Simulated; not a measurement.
Theory: DFT PBE, scalar-relativistic, plane waves, PAW. All cells share a 420 eV cutoff and Γ-centred k meshes spaced at most about 0.3 Å⁻¹ (2π included). No spin polarisation.

All energies are static (0 K, no zero-point motion).

Two forms of Bi₂Te₂O were relaxed alike.

A.

```
CELL_PARAMETERS angstrom
-3.06054 3.06054 5.82339
3.06054 -3.06054 5.82339
3.06054 3.06054 -5.82339
ATOMIC_POSITIONS crystal
Bi 0.17769 0.17769 0.00000
Bi 0.82231 0.82231 0.00000
Te 0.75000 0.25000 0.50000
Te 0.25000 0.75000 0.50000
O 0.00000 0.00000 0.00000
```

B.

```
CELL_PARAMETERS angstrom
4.22602 0.00000 0.00000
0.00000 4.22602 0.00000
0.00000 0.00000 16.37947
ATOMIC_POSITIONS crystal
Bi 0.50000 0.00000 0.14726
Bi 0.00000 0.50000 0.85274
Bi 0.00000 0.50000 0.42751
Bi 0.50000 0.00000 0.57249
Te 0.00000 0.50000 0.09278
Te 0.50000 0.00000 0.90722
Te 0.50000 0.00000 0.32395
Te 0.00000 0.50000 0.67605
O 0.00000 0.00000 0.50000
O 0.50000 0.50000 0.50000
```

Task: Which is lower in energy, and by how much?

Result: B is lower, by 111 meV/atom. A has space group I4/mmm (No. 139), 43.6 Å³/atom and a gap of 0.68 eV on its mesh; B has space group P4/nmm (No. 129), 29.3 Å³/atom and a gap of 0.49 eV. Counting O or Te atoms around Bi (for each partner element, those within 1.25 times its shortest distance or 1.15 times the sum of covalent radii, where it is the nearest in units of that sum or under 1.3; a plus sign parts groups by distance over the sum of covalent radii; a slash parts the counts of unlike sites), A has Bi 1+4 and B has Bi 5/8+1. In A, Bi is surrounded by 1 O at 2.07 Å and 4 Te at 3.17 Å; around Te lie 4 Bi at 3.17 Å; around O lie 2 Bi at 2.07 Å. In B, around Bi on its first site lie 1 Te at 2.89 Å and 4 Te at 3.12 Å; Te on its first site is surrounded by 4 Bi at 3.12 Å; O is surrounded by 4 Bi at 2.42 Å; 2 more sites not described. Origin: A, invented; B, reached from a Materials Project cell.

No dispersion correction is applied, so the spacing and binding between layers, chains or molecules are poorly described (P4/nmm), and this can change margins and order among such cells. Spin–orbit coupling, which can matter for Bi and Te, is left out. Kohn–Sham gaps at this level usually fall short of measured ones. The missing spin–orbit coupling can work the other way here. Cells relaxed within their symmetry can be saddle points.
